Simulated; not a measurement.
A plane-wave DFT run (scalar-relativistic PAW potentials unless the input names others): input and command.

```yaml
crystal:
  lattice:
    - [0.0, 2.03, 2.03]
    - [2.03, 0.0, 2.03]
    - [2.03, 2.03, 0.0]
  atoms:
    - { symbol: W, position: [0.0, 0.0, 0.0] }
basis:
  ecutwfc: 420
kpoints:
  mp_grid: { grid: [1, 1, 1] }
hamiltonian:
  xc: pbe
scf:
  occupations: { method: gaussian, width: 0.1 }
  max_iter: 80
output:
  forces: true
  eigenvalues: true
  stress: true
relax:
  adjacent_minimum: "off"
  f_tol: 0.005
  max_steps: 80
  cell: { stress_tol: 0.05 }
```

```bash
dft run input.yaml --threads 2 --pin off --max-ram 5120MiB --backend cpu --events-out ev --progress --plain --runs-dir out
```

Abridged log:
```
The last accepted step is kept in <dir> (removed where the run ends without a failure and the disk answers)
Pseudopotentials: kind: paw
Pseudopotential: W, paw, valence charge 14, recommended cutoff 420 eV (normal)
Functional definition: PBE
Crystal: 1 atom, lattice volume = 16.731 Å³
Basis set: ecut = 420 eV, 331 PW (Γ), exchange–correlation on 40×40×40 points (8 copies of the dense FFT grid, shifted against one another)
Bands: 11, of which v1, the nominal top of the filled ones, is band 7 counted from 1 (6 counted from 0)
Symmetry: 48 space group operations
Space group: Fm-3m (ITA 225), of the structure as read, at distance tolerance 2.6e-5 Å
k-points: 1
Initial density: superposition of atomic densities (neutral atoms: chi_scale 0, normalization atom), corrected by the library's trained network
Initial wavefunctions: pseudopotential atomic-orbital guess
Functional: x = pbe(κ = 0.804, μ = 0.21951497), c = pbe(β = 0.06672455)
SCF iter   1: F=—  HF=-10385.696131 eV  |F-HF|=—  |Δ(HF+E_count)|=         —  Δρ=1.11e-1  dr2=9.97e-1  ethr=1.77e-3  ⟨swp⟩=5.0  Hψ=59  notcnv=0
SCF iter   2: F=—  HF=-10385.449403 eV  |F-HF|=—  |Δ(HF+E_count)|=   2.47e-1  Δρ=5.10e-2  dr2=1.60e-1  ethr=1.77e-3  ⟨swp⟩=2.0  Hψ=28  notcnv=0
SCF iter   3: F=—  HF=-10385.456092 eV  |F-HF|=—  |Δ(HF+E_count)|=   6.69e-3  Δρ=7.84e-3  dr2=3.24e-3  ethr=1.14e-3  ⟨swp⟩=3.0  Hψ=18  notcnv=0
SCF iter   4: F=—  HF=-10385.457857 eV  |F-HF|=—  |Δ(HF+E_count)|=   1.77e-3  Δρ=6.33e-4  dr2=2.61e-5  ethr=2.31e-5  ⟨swp⟩=2.0  Hψ=12  notcnv=0
SCF iter   5: F=—  HF=-10385.457886 eV  |F-HF|=—  |Δ(HF+E_count)|=   2.90e-5  Δρ=6.04e-5  dr2=4.28e-7  ethr=1.86e-7  ⟨swp⟩=3.0  Hψ=19  notcnv=0
SCF iter   6: F=-10385.457886 eV  HF=-10385.457886 eV  |F-HF|=1.31e-10  |Δ(HF+E_count)|=   2.06e-7  Δρ=4.58e-6  dr2=1.18e-9  ethr=7.14e-10  ⟨swp⟩=5.0  Hψ=52  notcnv=0
SCF 1 converged in 6 iterations: F = -10385.457886 eV  dr2 = 1.18e-9
relax step   1: F+E_penalty+E_count = -10385.45788575 eV  Δ(F+E_penalty+E_count) = +0.000e0 eV  max|allowed force component| = 0.000e0 eV/Å  Δτ_max = 0.0000 Å  P = +85.538 GPa  Ω = 16.731 Å³  (6 SCF iters, dr2 threshold 1.00e-7 eV, accepted)
Crystal: 1 atom, lattice volume = 19.299 Å³
Basis set: ecut = 420 eV, 339 PW (Γ), exchange–correlation on 40×40×40 points (8 copies of the dense FFT grid, shifted against one another)
Initial density: handed on by an earlier stage of this run
Initial wavefunctions: those handed on with the density
SCF iter   1: F=—  HF=-10386.242502 eV  |F-HF|=—  |Δ(HF+E_count)|=         —  Δρ=1.49e-2  dr2=2.88e-2  ethr=2.08e-4  ⟨swp⟩=1.0  Hψ=75  notcnv=0
SCF iter   2: F=—  HF=-10386.244783 eV  |F-HF|=—  |Δ(HF+E_count)|=   2.28e-3  Δρ=7.14e-3  dr2=4.83e-3  ethr=2.06e-4  ⟨swp⟩=2.0  Hψ=17  notcnv=0
   ...
SCF iter   1: F=—  HF=-10386.337377 eV  |F-HF|=—  |Δ(HF+E_count)|=         —  Δρ=3.08e-4  dr2=1.20e-5  ethr=1.03e-7  ⟨swp⟩=2.0  Hψ=66  notcnv=0
SCF iter   2: F=—  HF=-10386.337378 eV  |F-HF|=—  |Δ(HF+E_count)|=   7.48e-7  Δρ=1.51e-4  dr2=2.27e-6  ethr=8.56e-8  ⟨swp⟩=2.0  Hψ=14  notcnv=0
SCF iter   3: F=-10386.337379 eV  HF=-10386.337379 eV  |F-HF|=3.53e-8  |Δ(HF+E_count)|=   1.34e-6  Δρ=2.34e-5  dr2=5.03e-8  ethr=7.14e-10  ⟨swp⟩=3.0  Hψ=42  notcnv=0
SCF 5 converged in 3 iterations: F = -10386.337379 eV  dr2 = 5.03e-8
relax step   5: F+E_penalty+E_count = -10386.33737889 eV  Δ(F+E_penalty+E_count) = -1.938e-4 eV  max|allowed force component| = 0.000e0 eV/Å  Δτ_max = 0.0000 Å  P = -0.005 GPa  Ω = 20.782 Å³  energy of the carried Pulay correction = -1.240e-3 eV  (3 SCF iters, dr2 threshold 1.00e-7 eV, accepted)
Basis set: ecut = 420 eV, 411 PW (Γ), exchange–correlation on 48×48×48 points (8 copies of the dense FFT grid, shifted against one another)
Initial wavefunctions: pseudopotential atomic-orbital guess (no wavefunctions were taken with the density)
SCF iter   1: F=—  HF=-10386.338262 eV  |F-HF|=—  |Δ(HF+E_count)|=         —  Δρ=6.03e-4  dr2=6.56e-6  ethr=5.85e-8  ⟨swp⟩=3.0  Hψ=86  notcnv=0
SCF iter   2: F=—  HF=-10386.338344 eV  |F-HF|=—  |Δ(HF+E_count)|=   8.19e-5  Δρ=2.98e-4  dr2=1.48e-6  ethr=4.68e-8  ⟨swp⟩=1.0  Hψ=11  notcnv=0
SCF iter   3: F=—  HF=-10386.338349 eV  |F-HF|=—  |Δ(HF+E_count)|=   5.42e-6  Δρ=1.49e-5  dr2=1.22e-8  ethr=1.06e-8  ⟨swp⟩=2.0  Hψ=19  notcnv=0
SCF iter   4: F=—  HF=-10386.338349 eV  |F-HF|=—  |Δ(HF+E_count)|=   5.15e-8  Δρ=3.63e-6  dr2=5.39e-10  ethr=8.68e-11  ⟨swp⟩=2.0  Hψ=18  notcnv=0
SCF iter   5: F=-10386.338349 eV  HF=-10386.338349 eV  |F-HF|=9.09e-12  |Δ(HF+E_count)|=   1.76e-9  Δρ=2.27e-7  dr2=2.75e-12  ethr=1.00e-12  ⟨swp⟩=4.0  Hψ=51  notcnv=0
SCF 6 converged in 5 iterations: F = -10386.338349 eV  dr2 = 2.75e-12
SCF converged after 5 iterations
Free energy (F): -10386.338349 eV
Harris-Foulkes:  -10386.338349 eV  (|F-HF|=9.09e-12)
Internal energy: -10386.184087 eV  (E = F + TS)
E sigma→0 (E₀):  -10386.261218 eV
Entropy (-TS):   -0.154262 eV (-154.262 meV/atom)
Fermi energy:    16.417073 eV
--- Forces (eV/Å), atoms counted from 1 ---
  atom   1  W      0.00000000     0.00000000     0.00000000
--- Stress (GPa, compression-positive) ---
       -0.045112       0.000000       0.000000
        0.000000      -0.045112       0.000000
        0.000000       0.000000      -0.045112
  P = ⅓ Tr σ = -0.0451 GPa (-0.451 kbar)
--- Relaxed structure (5 steps of the walk, 5 accepted, 1 SCFs on fresh bases) ---
  F+E_penalty+E_count = -10386.33834906 eV   max|allowed force component| = 0.000e0 eV/Å   (the final SCF, on the basis selected at the relaxed cell)
  cell:  # Å, volume = 20.7820 Å³
    - [0.0, 2.18215620, 2.18215620]
    - [2.18215620, 0.0, 2.18215620]
    - [2.18215620, 2.18215620, 0.0]
  atoms:
    - { symbol: W, position: [0.0, 0.0, 0.0] }
```

What should be changed?

The fault is one k-point for a small cell (kpoints.mp_grid.grid: [18, 18, 18] → [1, 1, 1], the first being the value of the sound run). Setting it back cures it. The run converged all the same, with an energy at zero smearing 1.9 eV/atom below the reference's, a relaxed volume of 20.78 Å³/atom, pressure -0.05 GPa, largest force 0.000 eV/Å, no gap on the mesh, so convergence alone doesn't show that an input is right. A reference run from the same start on usual settings converged, and the end of its own relaxation has a relaxed volume of 16.45 Å³/atom, pressure 0.01 GPa, largest force 0.000 eV/Å, no gap on the mesh.

The run took 0.45 s on 2 threads of AMD EPYC 9R45 96-Core Processor (Zen 5), on a shared host, peak memory 0.29 GiB.